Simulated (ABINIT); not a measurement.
## InTe in ABINIT: convergence with cutoff

Input of the first run (cutoff 6 Ha); the others differ in this setting and in those tied to it:

File run.abi:

```
pp_dirpath "./"
pseudos "Te.LDA_PW-JTH.xml, In.LDA_PW-JTH_sp.xml"

acell 3.882356 3.882356 3.882356 Angstrom
rprim
     1.0000000000     0.0000000000     0.0000000000
     0.0000000000     1.0000000000     0.0000000000
     0.0000000000     0.0000000000     1.0000000000
ntypat 2
znucl 52 49
natom 2
typat 1 2
xred
     0.5025930000     0.5042600000     0.4980640000
     0.0013590000     0.0099140000     0.0075650000
chkprim 0
chksymtnons 0
tolsym 1.0e-6

ecut 6.0
pawecutdg 46.0

kptopt 1
ngkpt 7 7 7
nshiftk 1
shiftk 0.0 0.0 0.0

ixc 7

nband 9
occopt 7
tsmear 0.00367493

nstep 100
tolvrs 1.0e-9

iomode 3
prtwf 0
prtden 0
prteig 0
prtebands 0
enunit 1
```

Potentials or basis: JTH PAW LDA v2.0 sp.

The run is started by

```console
$ abinit run.abi > log 2>&1
```

The cell isn't the ideal one: atoms moved at random, drawn with an rms of 0.05 Å.

The cell comes from a database or a generator and needn't be the stable form of this composition.

Hardware: 1 thread of Arm Neoverse V2, with other jobs on the host.

Q: The values tried are 6 Ha, 7.5 Ha, 9 Ha, 10.5 Ha, 13 Ha, 15 Ha, 17 Ha, 20 Ha, 24 Ha, loosest first. From which on does the energy stay within 1 meV/atom of the tightest run that finished?

A: From 15 Ha on.

| cutoff | energy less the tightest run, at zero smearing (meV/atom) | SCF cycles | CPU time (s) | peak memory (GiB) |
| --- | --- | --- | --- | --- |
| 6 Ha | 16.64 | 9 | 8.5 | 0.1 |
| 7.5 Ha | 5.48 | 9 | 11 | 0.11 |
| 9 Ha | 3.30 | 9 | 12 | 0.12 |
| 10.5 Ha | 2.29 | 9 | 18 | 0.13 |
| 13 Ha | 1.00 | 8 | 20 | 0.15 |
| 15 Ha | 0.46 | 8 | 26 | 0.16 |
| 17 Ha | 0.22 | 9 | 37 | 0.18 |
| 20 Ha | 0.07 | 8 | 38 | 0.21 |
| 24 Ha | 0.00 | 8 | 59 | 0.25 |

The tightest run that finished is the yardstick and may itself not be fully converged.

Caveat, for the tightest run too: this set keeps more shells in the core, which shifts pressures and gaps. Spin-orbit coupling is left out, which matters for the levels of Te.
